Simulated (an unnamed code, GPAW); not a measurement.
## A script for LiC (PBE in single-zeta orbitals)

These are simulated results from GPAW 26.7.0, not measurements. The cell began as a database structure and was relaxed with r2SCAN in plane waves (unnamed code). All runs are without spin polarisation.

It is orthorhombic, Immm (No. 71); a = 3.611 Å, b = 4.822 Å, c = 5.358 Å in the conventional setting, 11.66 Å³ an atom. Li has 6 C at 2.20–2.37 Å; C has 1 C at 1.25 Å and 6 Li at 2.20–2.37 Å.

The basis is minimal: single zeta, one radial function for each shell that the log's basis lists. It describes the filled bands fairly and the empty ones poorly.

run.py reads:

```python
import json
from ase import Atoms
from gpaw import GPAW, PW, FermiDirac

atoms = Atoms(['Li', 'Li', 'C', 'C'],
              cell=[[-1.805401, 2.410978, 2.678874], [1.805401, -2.410978, 2.678874], [1.805401, 2.410978, -2.678874]],
              scaled_positions=[[0.738746, 0.238746, 0.5], [0.261254, 0.761254, 0.5], [0.870449, -0.0, 0.870449], [0.129551, -0.0, 0.129551]],
              pbc=True)
calc = GPAW(mode='lcao', basis='sz(dzp)', h=0.2, xc='PBE', kpts={'size': (6, 6, 6), 'gamma': True},
            occupations=FermiDirac(0.02), maxiter=100, legacy_gpaw=True, txt='gpaw.txt')
atoms.calc = calc
res = {'energy': atoms.get_potential_energy(force_consistent=True)}
res['electrons'] = calc.get_number_of_electrons()
res['k'] = calc.get_ibz_k_points().tolist()
res['levels'] = [calc.get_eigenvalues(kpt=i).tolist() for i in range(len(res['k']))]
points = [[0.0, 0.0, 0.0], [0.5, 0.5, -0.5], [0.363549, 0.636451, -0.363549], [-0.363549, 0.363549, 0.363549], [0.452499, -0.452499, 0.452499], [0.547501, 0.452499, -0.452499], [0.0, 0.5, 0.0], [0.25, 0.25, 0.25], [0.5, 0.0, 0.0]]
bands = calc.fixed_density(kpts=points, symmetry='off', txt='bands.txt')
res['points'] = [bands.get_eigenvalues(kpt=i).tolist() for i in range(len(points))]
json.dump(res, open('results.json', 'w'))
print('free energy (eV):', round(res['energy'], 5))
```

Command: `python run.py`.

The log gpaw.txt, trimmed of paths, versions and times, then the last line on the terminal. An iter line gives the energy in eV and the logarithms of the changes of orbitals (plane waves alone) and density (c: converged):

```
___ ___ ___ _ _ _
 |   |   |_  | | | |

 | | | | | . | | | |

 |__ |  _|___|_____|  26.7.0
 |___|_|

Input parameters:
  basis: sz(dzp)
  h: 0.2
  kpts: {gamma: True,
         size: (6, 6, 6)}
  maxiter: 100
  mode: lcao
  occupations: {fixmagmom: False,
                name: fermi-dirac,
                width: 0.02}
  xc: PBE

System changes: positions, numbers, cell, pbc, initial_charges, initial_magmoms

Initialize ...

species:
  Li:
    name:    Lithium
    Z:       3.0
    valence: 1
    core:    2
    charge:  0.0  # [|e|]
    compensation charges:
      type: gauss
      rc: 0.33  # [Å]
      lmax: 2
    cutoffs:
      filter: 1.91  # [Å]
      core: 2.55  # [Å]
    projectors
    | kind |    occ | energy [eV] | rcut [Å] |

    |------|--------|-------------|----------|

    |   2s |  1.000 |      -2.874 |    1.058 |

    |   2p |  0.000 |      -1.090 |    1.058 |

    |    s |        |      24.337 |    1.058 |

    LCAO basis set for Li:
      Name: sz(dzp)
      Number of radial functions: 1
      Number of spherical harmonics: 1
        l=0, rc=10.8906 Bohr: 2s-sz confined orbital
      Number of RI-basis functions 0

  C:
    name:    Carbon
    Z:       6.0
    valence: 4
    core:    2
    charge:  0.0  # [|e|]
    compensation charges:
      type: gauss
      rc: 0.20  # [Å]
      lmax: 2
    cutoffs:
      filter: 1.14  # [Å]
      core: 1.14  # [Å]
    projectors
    | kind |    occ | energy [eV] | rcut [Å] |

    |------|--------|-------------|----------|

    |   2s |  2.000 |     -13.751 |    0.635 |

    |   2p |  2.000 |      -5.284 |    0.635 |

    |    s |        |      13.461 |    0.635 |

    |    p |        |      21.927 |    0.635 |

    |    d |        |       0.000 |    0.635 |

    LCAO basis set for C:
      Name: sz(dzp)
      Number of radial functions: 2
      Number of spherical harmonics: 4
        l=0, rc=5.5469 Bohr: 2s-sz confined orbital
        l=1, rc=6.6719 Bohr: 2p-sz confined orbital
      Number of RI-basis functions 0

Reference energy: -2460.831871  # eV

Spin-paired calculation

Convergence criteria:
 Maximum [total energy] change in last 3 cyles: 0.0005 eV / valence electron
 Maximum integral of absolute [dens]ity change: 0.0001 electrons / valence electron
 Maximum integral of absolute [eigenst]ate change: 4e-08 eV^2 / valence electron
 Maximum number of scf [iter]ations: 100
 (Square brackets indicate name in SCF output, whereas a 'c' in
 the SCF output indicates the quantity has converged.)

Symmetries present (total): 8

  ( 1  1  1)  ( 1  0  0)  ( 0  1  0)  ( 0  0  1)  ( 0  0 -1)  ( 0 -1  0)
  ( 0  0 -1)  ( 0  1  0)  ( 1  0  0)  (-1 -1 -1)  ( 1  1  1)  (-1  0  0)
  ( 0 -1  0)  ( 0  0  1)  (-1 -1 -1)  ( 1  0  0)  (-1  0  0)  ( 1  1  1)

  (-1  0  0)  (-1 -1 -1)
  ( 0 -1  0)  ( 0  0  1)
  ( 0  0 -1)  ( 0  1  0)

216 k-points: 6 x 6 x 6 Monkhorst-Pack grid + [1/12,1/12,1/12]
46 k-points in the irreducible part of the Brillouin zone
       k-points in crystal coordinates                weights
   0:     0.00000000    0.00000000    0.00000000          1/216
   1:     0.16666667   -0.16666667   -0.16666667          2/216
   2:     0.16666667   -0.16666667    0.00000000          4/216
   3:     0.16666667   -0.16666667    0.16666667          2/216
   4:     0.16666667    0.00000000   -0.16666667          4/216
   5:     0.16666667    0.00000000    0.00000000          4/216
   6:     0.16666667    0.16666667   -0.16666667          2/216
   7:     0.33333333   -0.33333333   -0.33333333          2/216
   8:     0.33333333   -0.33333333   -0.16666667          4/216
   9:     0.33333333   -0.33333333    0.00000000          4/216
          ...
  45:     0.50000000    0.50000000    0.50000000          1/216

Wave functions: LCAO
  Diagonalizer: Serial LAPACK
  Atomic Correction: dense with blas
  Data-type: complex

Occupation numbers: Fermi-Dirac:
  width: 0.0200  # eV

Eigensolver
   LCAO using direct dense diagonalizer

Densities:
  Coarse grid: 16*16*16 grid
  Fine grid: 32*32*32 grid
  Total Charge: 0.000000

Density mixing:
  Method: separate
  Backend: msr1
  Linear mixing parameter: 0.05
  old densities: 10
  Width of damping distribution: 1.1
  Damping of long wavelength oscillations: 20

Hamiltonian:
  XC and Coulomb potentials evaluated on a 32*32*32 grid
  Using the PBE Exchange-Correlation functional
  Interpolation: tri-quintic (5. degree polynomial)
  Poisson solver: FastPoissonSolver using
    Stencil: 12*3+1=37 point O(h^6) finite-difference Laplacian
    FFT axes: [np.int64(0), np.int64(1), np.int64(2)]
    FST axes: []

XC parameters: PBE with 2 nearest neighbor stencil

Total number of cores used: 1

Number of atoms: 4
Number of atomic orbitals: 10
Number of bands in calculation: 10
Number of valence electrons: 10
Bands to converge: occupied
Positions:
   0 Li     0.000000    2.410978    1.279141    ( 0.0000,  0.0000,  0.0000)
   1 Li     1.805401    0.000000    1.399733    ( 0.0000,  0.0000,  0.0000)
   2 C      0.000000    4.197267    0.000000    ( 0.0000,  0.0000,  0.0000)
   3 C      0.000000    0.624689   -0.000000    ( 0.0000,  0.0000,  0.0000)

Unit cell:
           periodic     x           y           z      points  spacing
  1. axis:    yes   -1.805401    2.410978    2.678874    16     0.2240
  2. axis:    yes    1.805401   -2.410978    2.678874    16     0.1871
  3. axis:    yes    1.805401    2.410978   -2.678874    16     0.1806

  Lengths:   4.030962   4.030962   4.030962
  Angles:  126.784065 106.530000  96.700637

Effective grid spacing dv^(1/3) = 0.2250

iter:   1   -19.953070        c
iter:   2   -19.814186        c -0.78
iter:   3   -18.959882        c -0.81
iter:   4   -18.958249        c -1.84
iter:   5   -18.957638c       c -2.11
iter:   6   -18.957623c       c -3.29
iter:   7   -18.957622c       c -3.67
iter:   8   -18.957622c       c -4.97c

Converged after 8 iterations.

Energy contributions relative to reference atoms: (reference = -2460.831871)

Kinetic:        +33.737464
Potential:      -29.887288
External:        +0.000000
XC:             -23.479512
Entropy (-ST):   -0.000000
Local:           +0.671715
SIC:             +0.000000
--------------------------
Free energy:    -18.957622
Extrapolated:   -18.957622

Showing only first 2 kpts
 Kpt  Band  Eigenvalues  Occupancy
  0     3      0.05059    2.00000
  0     4      0.17120    2.00000
  0     5      5.85257    0.00000
  0     6      7.91645    0.00000

  1     3     -0.42630    2.00000
  1     4      0.08520    2.00000
  1     5      6.69912    0.00000
  1     6      7.06021    0.00000

Fermi level: 4.37952

Gap: 4.282 eV
Transition (v -> c):
  (s=0, k=24, n=4, [0.33, 0.33, 0.17]) -> (s=0, k=0, n=5, [0.00, 0.00, 0.00])
Direct/indirect transitions are different
Direct gap: 5.126 eV
Transition at: (s=0, k=42, n=4, [0.50, 0.50, 0.00])

free energy (eV): -18.95762
```

The gap in the log is over the mesh alone; results.json adds the listed points. PBE in single-zeta orbitals gives a gap of 4.27 eV. On the same cell, plane-wave PBE (unnamed code, 8×8×8 k points and the special points) gives a gap of 3.33 eV and r2SCAN a gap of 3.76 eV; on shared hosts these took about 3.4 and 9.4 core-seconds on the 4-atom cell. Semilocal gaps usually lie below measured ones.
